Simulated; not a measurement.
LiPt$_{2}$: frozen-core PAW against all-electron methods

```yaml
crystal:
  lattice:
    - [0.00000, 3.80000, 3.80000]
    - [3.80000, 0.00000, 3.80000]
    - [3.80000, 3.80000, 0.00000]
  atoms:
    - { symbol: Li, position: [0.50000, 0.50000, 0.50000] }
    - { symbol: Li, position: [0.75000, 0.75000, 0.75000] }
    - { symbol: Pt, position: [0.12500, 0.12500, 0.12500] }
    - { symbol: Pt, position: [0.62500, 0.12500, 0.12500] }
    - { symbol: Pt, position: [0.12500, 0.12500, 0.62500] }
    - { symbol: Pt, position: [0.12500, 0.62500, 0.12500] }
```

Atoms are numbered in the order listed.

The cell comes from COD entry 4123950, which wasn't checked; take it as a given geometry.

No spin–orbit coupling, which matters for the heavy atoms here.

Methods: DFT, PBE, PAW with the program's default frozen-core files, scalar-relativistic; DFT, PBE, all-electron PAW with datasets made for the crystal, scalar-relativistic; DFT, PBE, all-electron LAPW, scalar-relativistic.

For PAW: a Γ-centred 7×7×7 k mesh, Fermi–Dirac smearing of 0.05 eV, cutoff 420 eV, no spin polarisation. The crystal-made all-electron datasets (AE datasets) take a cutoff of 280 eV at this cell. LAPW targets a basis error of 1 meV/atom. The runs share mesh, smearing and spin set-up. Plane-wave (PAW) pressures include the program's estimate of the Pulay term.

Stress and pressure are positive in compression.

No spin–orbit coupling: at heavy atoms the gradients can be off by tens of per cent for that reason.

In a metal, gradients converge slowly with the k mesh: the values move by tens of per cent from one mesh to another, at times in sign, so only the comparison on one mesh counts.

Levels count from the Fermi level.

```csv
quantity,PAW,AE datasets,LAPW
pressure (GPa),-7.50,-7.50,-7.50
highest filled level at K (eV),-0.268,-0.268,-0.268
lowest empty level at K (eV),0.772,0.772,0.772
highest filled level at X (eV),-0.568,-0.571,-0.571
lowest empty level at X (eV),2.594,2.590,2.590
field gradient Vzz at Pt3 (10²¹ V/m²),?,?,–
```

Task: Give the missing entry: row "field gradient Vzz at Pt3 (10²¹ V/m²)", column "PAW".

Result: -8.25.

Task: What belongs in the row "field gradient Vzz at Pt3 (10²¹ V/m²)", column "AE datasets"?

Result: -8.70.

Time and hardware: 3 timed runs behind this (inputs of 6 atoms) took 20 s to 2.3 min of wall time each, on 2 threads (processor not recorded). The program was a development build.
